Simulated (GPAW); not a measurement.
Crystal: CrB2.

```
Cr B
1.0
     2.97000    0.00000    0.00000
    -1.48500    2.57210    0.00000
     0.00000    0.00000    3.07000
Cr B
1 2
Direct
  0.00000 0.00000 0.00000
  0.66667 0.33333 0.50000
  0.33333 0.66667 0.50000
```

* Program: GPAW 26.7.0
* Task: relaxation of cell and atoms
* Functional: PBEsol
* Dispersion: D3(BJ)+ATM
* Potentials or basis: PAW data sets generated in the run's folder for this functional
* Cutoff: 800 eV
* Basis: pw
* k mesh: 7 × 7 × 6
* Occupations: fermi-dirac, width 0.05 eV
* Spin: collinear spin, ferromagnetic start
* Starting moments: [3.0, 0.0, 0.0] μB

At the start: pressure -13.8 GPa; volume 7.82 Å³/atom.

Question: Where does the relaxation end?

Answer: Over 8 steps the energy falls by 20.9 meV/atom and the volume is 7.37 Å³/atom (-5.8 %); space group P6/mmm (No. 191, to 0.05 Å); moment 0.88 μB per cell.

The path:
```
step  energy change (eV)  largest force (eV/Å)  pressure (GPa)  volume (Å³)
   1              0.0000                0.0000          -13.82        23.45
   2             -0.0178                0.0000          -11.66        23.23
   3             -0.0602                0.0000            1.26        22.07
   4             -0.0610                0.0000            0.48        22.12
   5             -0.0625                0.0000           -0.75        22.19
   6             -0.0631                0.0000           -0.95        22.18
   7             -0.0630                0.0000           -0.41        22.13
   8             -0.0628                0.0000           -0.06        22.10
```

Final structure:
```
CELL_PARAMETERS angstrom
2.94083 0.00000 0.00000
-1.47041 2.54683 0.00000
0.00000 0.00000 2.95006
ATOMIC_POSITIONS crystal
Cr 0.00000 0.00000 0.00000
B 0.66667 0.33333 0.50000
B 0.33333 0.66667 0.50000
```

Caveat: each step starts from the last one's moments, so a moment once lost doesn't come back; the real-space grid changes only in steps as the cell moves; a cell with one magnetic atom can't hold antiferromagnetic order, which such compounds often take; pairwise dispersion overbinds metals, which lowers pressure and volume.

Run time: the GPAW run behind this (3 atoms in its input) took 2.6 min of wall time on one thread of Intel Xeon Platinum 8375C (Ice Lake). The host was shared, so the time is rough.
